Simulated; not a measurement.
Input and command of a calculation (plane waves; scalar-relativistic PAW potentials unless the input names others):

```yaml
crystal:
  lattice:
    - [3.6299990406, 0.0, 0.0]
    - [-1.8149995203, 3.1436713848, 0.0]
    - [0.0, 0.0, 5.85]
  atoms:
    - { symbol: Zr, position: [-0.0477149109, -0.0954298218, 0.0] }
    - { symbol: S, position: [0.3333333333, 0.6666666667, 0.2492] }
    - { symbol: S, position: [0.6666666667, 0.3333333333, 0.7508] }
kpoints:
  mp_grid: { grid: [8, 8, 4] }
hamiltonian:
  xc: pbe
  dispersion: d3bj
scf:
  occupations: { method: gaussian, width: 0.05 }
output:
  forces: true
  eigenvalues: true
  stress: true
accuracy: high
```

```bash
dft run input.yaml --threads 1 --pin off --max-ram 2560MiB --backend cpu --events-out ev --progress --plain --runs-dir out
```

Abridged log:
```
Basis set: ecut = 420 eV, 1303 PW (Γ), exchange–correlation on 60×60×90 points (8 copies of the dense FFT grid, shifted against one another)
Bands: 16, of which v1, the nominal top of the filled ones, is band 12 counted from 1 (11 counted from 0)
Symmetry: 2 space group operations
k-points: 78 of 256 (time reversal used)
SCF iter   1: F=—  HF=-5993.440555 eV  |F-HF|=—  |Δ(HF+E_count)|=         —  Δρ=1.69e-3  dr2=1.18e-3  ethr=1.77e-3  ⟨swp⟩=5.6  Hψ=7011  notcnv=0
SCF iter   2: F=—  HF=-5993.439573 eV  |F-HF|=—  |Δ(HF+E_count)|=   9.83e-4  Δρ=9.34e-4  dr2=3.73e-4  ethr=4.90e-6  ⟨swp⟩=2.5  Hψ=2633  notcnv=0
SCF iter   3: F=—  HF=-5993.439891 eV  |F-HF|=—  |Δ(HF+E_count)|=   3.19e-4  Δρ=2.08e-4  dr2=6.08e-5  ethr=1.55e-6  ⟨swp⟩=2.0  Hψ=1731  notcnv=0
SCF iter   4: F=—  HF=-5993.439889 eV  |F-HF|=—  |Δ(HF+E_count)|=   2.12e-6  Δρ=8.02e-5  dr2=4.64e-6  ethr=2.53e-7  ⟨swp⟩=2.7  Hψ=1764  notcnv=0
SCF iter   5: F=—  HF=-5993.439892 eV  |F-HF|=—  |Δ(HF+E_count)|=   3.18e-6  Δρ=2.07e-5  dr2=5.44e-7  ethr=1.93e-8  ⟨swp⟩=2.4  Hψ=1923  notcnv=0
SCF iter   6: F=—  HF=-5993.439893 eV  |F-HF|=—  |Δ(HF+E_count)|=   1.42e-7  Δρ=9.13e-6  dr2=1.30e-7  ethr=4.17e-10  ⟨swp⟩=4.8  Hψ=4946  notcnv=0
SCF iter   7: F=-5993.439893 eV  HF=-5993.439893 eV  |F-HF|=2.86e-9  |Δ(HF+E_count)|=   1.39e-8  Δρ=2.06e-6  dr2=5.13e-9  ethr=4.17e-10  ⟨swp⟩=4.8  Hψ=5050  notcnv=0
SCF iter   8: F=—  HF=-5993.439893 eV  |F-HF|=—  |Δ(HF+E_count)|=  1.58e-10  Δρ=4.87e-7  dr2=2.56e-10  ethr=2.14e-11  ⟨swp⟩=2.0  Hψ=1711  notcnv=0
SCF iter   9: F=-5993.439893 eV  HF=-5993.439893 eV  |F-HF|=1.36e-11  |Δ(HF+E_count)|=  1.71e-10  Δρ=1.14e-7  dr2=1.38e-11  ethr=1.00e-12  ⟨swp⟩=6.0  Hψ=5916  notcnv=0
SCF 1 converged in 9 iterations: F = -5993.439893 eV  dr2 = 1.38e-11
SCF converged after 9 iterations
Free energy (F): -5993.439893 eV
Harris-Foulkes:  -5993.439893 eV  (|F-HF|=1.36e-11)
Internal energy: -5993.439893 eV  (E = F + TS)
E sigma→0 (E₀):  -5993.439893 eV
Fermi energy:    7.894860 eV
  E_disp       = -1.066238  (pairwise vdW)
--- Forces (eV/Å), atoms counted from 1 ---
  atom   1  Zr     0.00000000     1.85337627     0.41206557
  atom   2  S      0.00000000    -0.43827275     0.49819953
  atom   3  S      0.00000000    -1.41510377    -0.91026499
--- Stress (GPa, compression-positive) ---
        1.964147       0.000000       0.000000
        0.000000       4.155168       3.507137
        0.000000       3.507137       4.135898
  P = ⅓ Tr σ = 3.4184 GPa (34.184 kbar)
```

Apart from outputs and empty bands, the input differs from a reference run on usual settings in kpoints.mp_grid.grid: [12, 12, 6] → [8, 8, 4]; accuracy: not typed → "high"; basis.ecutwfc: 420 → not typed. The reference, at the same geometry (not necessarily relaxed), gave pressure 3.41 GPa, largest force 1.902 eV/Å, gap on the mesh 1.30 eV. This run converged in 9 SCF iterations (reference: 7) with an energy at zero smearing 0.12 meV/atom above the reference's, pressure 3.42 GPa, largest force 1.899 eV/Å, gap on the mesh 1.32 eV. Its k mesh is looser than usual, yet energy, pressure and forces hardly moved.

Time: 16 s on 1 thread of Intel(R) Xeon(R) Processor @ 2.50GHz (Skylake/Cascade Lake) (shared host), peak memory 0.42 GiB.